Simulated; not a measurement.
Runs of the program on TiOs. It takes space group Pm-3m (No. 221, cubic). Conventional cell: a = 3.080 Å, b = 3.080 Å, c = 3.080 Å, α = 90.00°, β = 90.00°, γ = 90.00°. Os (site symmetry m-3m) has 8 Ti at 2.67 Å as nearest neighbours. Around Ti (site symmetry m-3m) lie 8 Os at 2.67 Å.

```csv
task,level,potentials or basis,k mesh,cutoff (eV),mesh quality,gap on the mesh (eV),pressure (GPa),V0 of scaled cells (Å³/atom),B0 (GPa)
equation of state,PBEsol,built-in PAW,9 × 9 × 9,420,not flagged,-,-,14.36,264
equation of state,PBEsol,PseudoDojo standard,9 × 9 × 9,1143,not flagged,-,-,14.35,264
equation of state,PBEsol,JTH PAW,9 × 9 × 9,1230,not flagged,-,-,14.36,267
projected density of states,r2SCAN,built-in PAW,5 × 5 × 5,500,coarse,-,0.6,-,-
projected density of states,PBEsol,built-in PAW,5 × 5 × 5,420,coarse,-,-4.2,-,-
projected density of states,PBE0,built-in PAW,5 × 5 × 5,420,not flagged,1.13,-1.4,-,-
equation of state,PBEsol,PseudoDojo stringent,9 × 9 × 9,1143,not flagged,-,-,14.35,264
equation of state,PBEsol,built-in PAW earlier set,9 × 9 × 9,740,not flagged,-,-,14.36,264
projected density of states,r2SCAN0,built-in PAW,5 × 5 × 5,500,not flagged,(a),-3.1,-,-
projected density of states,HSE06,built-in PAW,5 × 5 × 5,420,not flagged,0.49,(b),-,-
projected density of states,LDA,built-in PAW,5 × 5 × 5,420,coarse,-,-9.8,-,-
```

Alike in all rows: no spin polarisation; cell as given; smearing fermi-dirac 0.05 eV.

Problem. Fill in the values left out.

Solution. (a) 1.32; (b) -1.6.

Caveats: some runs use coarse meshes; the PAW data sets come from PBE, with cores solved anew for the run's functional, which leaves a small shift of forces and pressure (some runs); the density of states is complete only up to the lowest level of the last band computed (some runs); odd divisions of the mesh miss points on the zone boundary, where band edges often lie, so the gap on the mesh can be too wide (some runs); spin-orbit coupling is left out, which moves the levels of the heavy elements (some runs); the thresholds are loose for stress (some runs).

A k mesh can miss the band edges, and the runs leave out spin-orbit coupling on Os.

Time and hardware: 11 timed runs behind this (inputs of 2 atoms) took 0.82 to 24 s of wall time each (median 12 s), on 2 threads of Arm Neoverse V1 or Arm Neoverse V2. The hosts were shared, so the times are rough. The program was a development build.
